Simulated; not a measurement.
# Calculated ¹¹⁹Sn Mössbauer parameters for SnS₂

Cell: a COD entry, ions relaxed with PBE at fixed cell.

```xyz
3
Lattice="3.6390 0.0000 0.0000 -1.8195 3.1515 0.0000 0.0000 0.0000 5.8680" Properties=species:S:1:pos:R:3 pbc="T T T"
Sn    0.0000    0.0000    0.0000
S     0.0000    2.1010    1.4879
S     1.8195    1.0505    4.3801
```

Sites (sets of like atoms) are named by element and the number of their first atom in this list.

All values are calculated (DFT, PBE, plane waves and PAW, scalar-relativistic, 420 eV cutoff, Γ-centred 9×9×5 k-points, Fermi–Dirac smearing 0.02 eV), not measured.

Isomer shifts (against SnO₂) follow from the electron density at the nucleus, δ = α(ρ − ρ₀), with α = 0.099 mm s⁻¹ a₀³ and ρ₀ = 183191.44 a₀⁻³ from a line fitted to 8 measured compounds at this level of theory (rms miss 0.12 mm/s). ΔE_Q = ½eQV_zz(1 + η²/3)^½ with Q = -0.132 b for the 23.9 keV state.

Q: What would the ¹¹⁹Sn spectrum's parameters be?

A: 

| site | atoms | first shell | ρ − ρ₀ (a₀⁻³) | δ (mm/s) | ΔE_Q (mm/s) | η |
| --- | --- | --- | --- | --- | --- | --- |
| Sn | 1 | 6 S at 2.57 Å | 10.7 | 1.06 | -0.05 | 0.00 |

The shift of Sn is between ionic Sn(IV) and covalent tin.

Without spin–orbit coupling (the program notes it for Sn) the gradients can shift by some per cent, and by up to a factor of two, as the program warns.

The relaxation (3 steps) took 10 s of wall time (10 s of CPU time) and 0.41 GiB at its peak, on 1 thread of Arm Neoverse V1 (aarch64; 8 cores open to the job, memory cap 3.0 GiB, no GPU), a shared host with a load of 0.1 a core.
